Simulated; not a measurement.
RbNbCl6, one structure, two calculations

Cell: a Materials Project structure (computed, not necessarily an observed phase).

Space group C2/c (No. 15); a = 12.0882, b = 6.2777, c = 12.2077 Å, β = 101.71°.

```csv
site,Wyckoff,site symmetry,x,y,z
Rb,4e,2,0.5000,0.3934,0.7500
Nb,4c,-1,0.2500,0.7500,0.5000
Cl5,8f,1,0.4205,0.8954,0.6055
Cl9,8f,1,0.7141,0.0854,0.6647
Cl13,8f,1,0.1486,0.9429,0.0366
```

One atom of each set is listed; the run and its k-mesh use a cell of 16 atoms with edges of 6.81, 6.81, 12.21 Å.

First run. Level of theory: DFT, PBE, plane waves and PAW, scalar-relativistic, 420 eV cutoff, Γ-centred 5×5×3 k-points, Fermi–Dirac smearing 0.02 eV.

| site | V_zz (10²¹ V/m²) | η |
| --- | --- | --- |
| Rb | -0.24 | 0.06 |
| Nb | -0.23 | 0.31 |
| Cl5 | 7.96 | 0.15 |
| Cl9 | 7.38 | 0.29 |
| Cl13 | 7.11 | 0.16 |

Second run. The same atoms and settings, except that the functional is r2SCAN and the cutoff is 500 eV.

(1) What does the second run give?

## Answers

(1) 

| site | V_zz | η | change of V_zz |
| --- | --- | --- | --- |
| Rb | -0.29 | 0.12 | -0.05 |
| Nb | -0.24 | 0.08 | -0.01 |
| Cl5 | 8.19 | 0.15 | +0.23 |
| Cl9 | 7.68 | 0.28 | +0.30 |
| Cl13 | 7.44 | 0.16 | +0.33 |

The largest change of V_zz is on Cl13, from 7.11 to 7.44. In per cent, |V_zz| changes by +3 to +5 on Cl (all sites that start above 0.5). Where |V_zz| stays above 0.1, η moves most on Nb, from 0.31 to 0.08.

Without spin–orbit coupling (the program notes it for Nb and Rb) the gradients can shift by some per cent, and by up to a factor of two, as the program warns.

Run times: of two timed runs behind this (inputs of 16 atoms), the shorter took 43 s of wall time and the longer 89 s, on one thread of Intel Xeon Platinum 8488C (Sapphire Rapids). Launch command: `dft run input.yaml --threads 1 --pin off --max-ram 2560MiB --backend cpu --events-out ev --progress --plain --runs-dir out`. The hosts were shared, and the program was a development build.
